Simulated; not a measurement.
## How much do the gradients of LiBeH3 depend on the method?

Cell: a computed structure from the Materials Project (it need not be an observed phase), taken as it stands.

```cif
data_LiBeH3
_symmetry_space_group_name_H-M 'C2/c'
_symmetry_Int_Tables_number 15
_cell_length_a 8.6988
_cell_length_b 8.0077
_cell_length_c 4.6923
_cell_angle_alpha 90.000
_cell_angle_beta 109.171
_cell_angle_gamma 90.000
loop_
_atom_site_label
_atom_site_type_symbol
_atom_site_symmetry_multiplicity
_atom_site_Wyckoff_symbol
_atom_site_fract_x
_atom_site_fract_y
_atom_site_fract_z
Li1 Li 4 e 0.5000 0.5993 0.2500
Li2 Li 4 e 0.5000 0.7910 0.7500
Be Be 8 f 0.2855 0.9127 0.2608
H9 H 8 f 0.1141 0.9059 0.1607
H10 H 8 f 0.3610 0.7553 0.3416
H12 H 8 f 0.3560 0.9879 0.0413
```

One atom of each set is listed; the run and its k-mesh use a cell of 20 atoms with edges of 5.91, 5.91, 4.69 Å.

First run. Method: Kohn–Sham DFT, PBE, plane waves and PAW, scalar-relativistic, 420 eV cutoff, Γ-centred 5×5×6 k-points, Fermi–Dirac smearing 0.02 eV.

```tsv
site	V_zz (10²¹ V/m²)	η
Li1	-0.027	0.78
Li2	-0.17	0.47
Be	-0.46	0.71
H9	0.92	0.03
H10	1.00	0.23
H12	1.18	0.22
```

Second run. The same atoms and settings, except that the functional is r2SCAN and the cutoff is 500 eV.

**Question.** What does the second run give?

**Answer.** 

```json
{"site": "Li1", "V_zz": "-0.024", "η": "0.97", "change of V_zz": "0.00"}
{"site": "Li2", "V_zz": "-0.16", "η": "0.45", "change of V_zz": "+0.01"}
{"site": "Be", "V_zz": "-0.46", "η": "0.69", "change of V_zz": "0.00"}
{"site": "H9", "V_zz": "0.92", "η": "0.03", "change of V_zz": "0.00"}
{"site": "H10", "V_zz": "1.01", "η": "0.23", "change of V_zz": "+0.01"}
{"site": "H12", "V_zz": "1.20", "η": "0.22", "change of V_zz": "+0.02"}
```

No V_zz moves by more than 0.02. In per cent, |V_zz| changes by +1 to +2 on H (all sites that start above 0.5).

With these PAW files V_zz is typically within 2 to 3 % of all-electron values, but misses above 10 % occur on Li.

Cost: of two timed runs behind this (inputs of 20 atoms), the shorter needed 21 s of wall time and the longer 43 s, on one thread of Arm Neoverse V2. Launch command: `dft run input.yaml --threads 1 --pin off --max-ram 2560MiB --backend cpu --events-out ev --progress --plain --runs-dir out`. The hosts were shared with other jobs. The program was a development build.
